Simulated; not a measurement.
## Al₂O₃: work and stress of cleavage

The calculation used an electronic-structure code, DFT PBE, scalar-relativistic, plane waves, PAW. The runs took a 420 eV cutoff, a Γ-centred 6×6×3 mesh and Gaussian smearing (0.05 eV). No spin polarisation. Energies are free energies at this smearing, counted from the undisturbed cell; pressure is positive in compression.

The undisturbed cell (relaxed at this level):

```
Al O
1.0
    -4.80871    0.00000    0.00000
    -2.40435   -4.16446    0.00000
    -2.40435   -1.38815    8.74897
Al O
8 12
Cartesian
  -2.2202 -1.2818 6.1385
  -4.6245 -2.6700 1.7640
  -2.2202 -1.2818 3.4574
  -7.0289 -4.0581 7.8319
  -4.6245 -2.6700 5.6446
  -7.0289 -4.0581 1.2702
  -4.6245 -2.6700 8.3257
  -7.0289 -4.0581 3.9512
  -3.1522 -2.6700 0.4234
  -5.5566 -1.2818 4.7979
  -5.3607 -1.3949 0.4234
  -5.3607 -4.1712 4.7979
  -5.3607 -3.9450 0.4234
  -2.9563 -2.5569 4.7979
  -3.6925 -4.0581 2.6107
  -6.0968 -2.6700 6.9852
  -3.8884 -1.1687 2.6107
  -3.8884 -3.9450 6.9852
  -6.2927 -2.7831 2.6107
  -3.8884 -1.3949 6.9852
```

The cut lies on the cell's a–b face, a (0 0 1) plane (indices in the standard cell, whose axes needn't be the Cartesian ones shown) of area 20.03 Å², between layers 0.85 Å apart. Vector c is lengthened by d along the normal with the atoms' Cartesian places fixed: one unrelaxed cut a cell. The traction is positive where the two halves pull on each other.

```csv
d (Å),energy (J/m²),traction (GPa)
-0.30,1.50,-106.6
-0.15,0.35,-48.4
0.00,0.00,0.0
0.25,0.78,57.7
0.50,2.66,88.4
0.75,5.02,97.3
1.00,7.39,89.5
1.50,10.50,36.1
2.00,11.56,11.9
3.00,12.19,2.9
4.50,12.43,0.9
6.00,12.51,0.4
```

Question: What are the work of separation and the cleavage stress, and do they fit the universal binding curve?

Answer: The energy levels off near W ≈ 12.51 J/m² (the traction is down to 0.4 GPa), the energy of the two unrelaxed faces, 6.26 J/m² each on average. The largest sampled traction is 97.3 GPa at d = 0.75 Å, and a parabola through it and its two neighbours peaks at σ_max ≈ 97.3 GPa, d ≈ 0.76 Å. The curve E = W[1 − (1 + d/ℓ)exp(−d/ℓ)] peaks in traction at d = ℓ with σ_max = W/(eℓ); with 1 J/m² per Å = 10 GPa this W and σ_max give ℓ = 0.47 Å. A parabola through that curve at the same three d peaks at 0.23 Å, against 0.76 Å here, so the traction peaks further out than on that curve. The cut parts unlike faces (Al and O); in an ionic crystal that makes them polar, and the energy then depends on the thickness of the slab. The opened faces are metallic here, and spin polarisation, left out, could lower W. Real crystals break at far lower stress, because cracks concentrate it, and on the plane of lowest W, which needn't be this one.

The cut is rigid; relaxing the faces lowers these energies and usually the stresses.

The gap closes along the scan, which can put kinks into the curve.

Run times: 9 of the runs behind this (PBE single point; inputs of 20 atoms) took 8.3 to 76 s of wall time each (median 34 s), on 2 threads of AMD EPYC 7R43 (Zen 3). Launch command: `dft run input.yaml --threads 2 --pin off --max-ram 5120MiB --backend cpu --events-out ev --progress --plain --runs-dir out`. The hosts were shared, and the program was a development build.
